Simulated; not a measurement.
## LuSe across functionals

```yaml
crystal:
  lattice:
    - [0.00000, 2.78800, 2.78800]
    - [2.78800, 0.00000, 2.78800]
    - [2.78800, 2.78800, 0.00000]
  atoms:
    - { symbol: Lu, position: [0.00000, 0.00000, 0.00000] }
    - { symbol: Se, position: [0.50000, 0.50000, 0.50000] }
```

Atom numbers follow the list: Lu1, Se2.

The cell is COD entry 1538176, as deposited and not checked against the literature; nothing was relaxed.

Spin–orbit coupling is left out, though it moves levels of the heavy atoms by tenths of an eV or more.

One fixed cell is solved with several functionals by frozen-core PAW, scalar-relativistically. A positive pressure means that the functional wants a larger cell.

The PAW files were made with PBE; their cores are remade for each functional.

Sampling and basis: a Γ-centred 9×9×9 k mesh, Fermi–Dirac smearing of 0.02 eV, cutoff 420 eV, no spin polarisation.

Cutoffs: PBE 420 eV, LDA 420 eV, PBEsol 420 eV, r²SCAN 500 eV.

| setting | P (GPa) | lowest level at Γ above −25 eV, from the valence-band top or, without a gap, the Fermi level (eV) |
| --- | --- | --- |
| PBE | 3.01 | -15.94 |
| LDA | -4.08 | -15.90 |
| PBEsol | -1.19 | -15.90 |
| r²SCAN | 1.54 | -16.82 |

Time and hardware: 4 timed runs behind this (inputs of 2 atoms) took 4.8 to 33 s of wall time each, on one thread (processor not recorded). Launch command of the longest: `dft run input.yaml --threads 1 --pin off --max-ram 2048MiB --backend cpu --events-out ev --progress --plain --runs-dir out`. The program was a development build.
